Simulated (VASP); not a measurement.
Ge2Mo under changes of volume

One of the cells (14.597 Å³/atom); the others are scaled copies at fixed shape and fractional positions:

```
CELL_PARAMETERS angstrom
-1.64006 1.64006 4.07002
1.64006 -1.64006 4.07002
1.64006 1.64006 -4.07002
ATOMIC_POSITIONS crystal
Mo 0.00000 0.00000 0.00000
Ge 0.33791 0.33791 0.00000
Ge 0.66209 0.66209 0.00000
```

The cell comes from a database or a generator and needn't be the stable form of this composition.

```yaml
Program: VASP 6.6.1
Functional: LDA
Potentials_or_basis: VASP PAW LDA potentials, release 64 (Mo_sv, Ge_d)
Cutoff: 520 eV
k_mesh: 10 × 10 × 10
Occupations: fermi-dirac, width 0.05 eV
Spin: no spin polarisation
```

```tsv
volume (Å³/atom)	energy over the lowest point (meV/atom)	pressure (GPa)	largest force (eV/Å)
14.013	15.19	8.6	0.126
14.305	3.68	4.0	0.061
14.597	0.00	0.0	0.000
14.889	3.30	-3.6	0.057
15.181	?	?	?
```

Task: What does the run at 15.181 Å³/atom give?

Result: Energy over the lowest point 12.82 meV/atom; pressure -6.8 GPa; largest force 0.109 eV/Å.

Worked out: A Birch-Murnaghan fit of order 2 (a polynomial in V^(-2/3)) to the other rows has its minimum at 14.60 Å³/atom with B0 = V·E''(V) = 193 GPa at fixed shape and positions, which overstates the stiffness. It gives 12.99 meV/atom at 15.181 Å³/atom, against the run's 12.82, and -dE/dV = -6.9 GPa, against -6.8.

Energies are extrapolated to zero smearing.

Time and hardware: 5 timed runs behind this (LDA equation of state; inputs of 3 atoms) took 86 s to 1.8 min of wall time each (median 1.7 min), on one MPI rank of Intel Xeon 6975P-C (Granite Rapids). Launch command: `mpirun -np 1 vasp_std > vasp.out`. The hosts were shared, so the times are rough.
